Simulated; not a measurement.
What a change of settings does to a run on TePt

The cell is the one relaxed in the Materials Project (mp-11693), not relaxed further here; entries there can be hypothetical.

First run: DFT, PBEsol, all-electron PAW with datasets made for the crystal, scalar-relativistic.

Command: `dft run input.yaml --threads 1 --pin off --max-ram 4096MiB --backend cpu --events-out ev --progress --plain --runs-dir out` The run took 83 s on 1 thread of Arm Neoverse V1 (shared host), peak memory 1.1 GiB.

```yaml
crystal:
  lattice:
    - [1.9869027448, 1.1471388346, 6.9227446657]
    - [-1.9869027448, 1.1471388346, 6.9227446657]
    - [0.0, -2.2942776691, 6.9227446657]
  atoms:
    - { symbol: Te, position: [0.90462986, 0.90462986, 0.90462986] }
    - { symbol: Te, position: [0.09537014, 0.09537014, 0.09537014] }
    - { symbol: Pt, position: [0.63059134, 0.63059134, 0.63059134] }
    - { symbol: Pt, position: [0.36940866, 0.36940866, 0.36940866] }
kpoints:
  mp_grid: { grid: [10, 10, 10] }
  band_path:
    path:
      - [0.0, 0.0, 0.0]
      - [0.5, 0.5, 0.5]
      - [0.8150277287, 0.1849722713, 0.5]
      - [0.5, -0.1849722713, 0.1849722713]
      - [0.5, 0.0, 0.0]
      - [0.0, 0.0, 0.0]
      - [0.3424861357, -0.3424861357, 0.0]
      - [0.6575138643, 0.0, 0.3424861357]
      - [0.5, 0.0, 0.5]
    npoints: 8
scf:
  occupations: { method: fermi_dirac, width: 0.08 }
hamiltonian:
  xc: pbesol
  pseudopotentials: { kind: all_electron, datasets: crystal }
output:
  forces: true
  stress: true
  eigenvalues: true
  efg: { contact_densities: true }
```

Result: converged; pressure -2.53 GPa; largest force 0.174 eV/Å; no gap on the k mesh; 11 SCF iterations.

Spin–orbit coupling is left out, though it moves levels of the heavy atoms by tenths of an eV or more.

The input is then changed:

```diff
@@ -25,6 +25,7 @@
 scf:
   occupations: { method: fermi_dirac, width: 0.08 }
+  mixing: { algorithm: anderson, beta: 0.3 }
 hamiltonian:
-  xc: pbesol
+  xc: revpbe
   pseudopotentials: { kind: all_electron, datasets: crystal }
 output:
@@ -33,3 +34,5 @@
   eigenvalues: true
   efg: { contact_densities: true }
+basis:
+  xc_grid: 4
```

(1) Predict the outcome of the changed run.

Results:

(1) It converged; pressure 4.10 GPa; largest force 0.362 eV/Å; no gap on the k mesh; 14 SCF iterations.
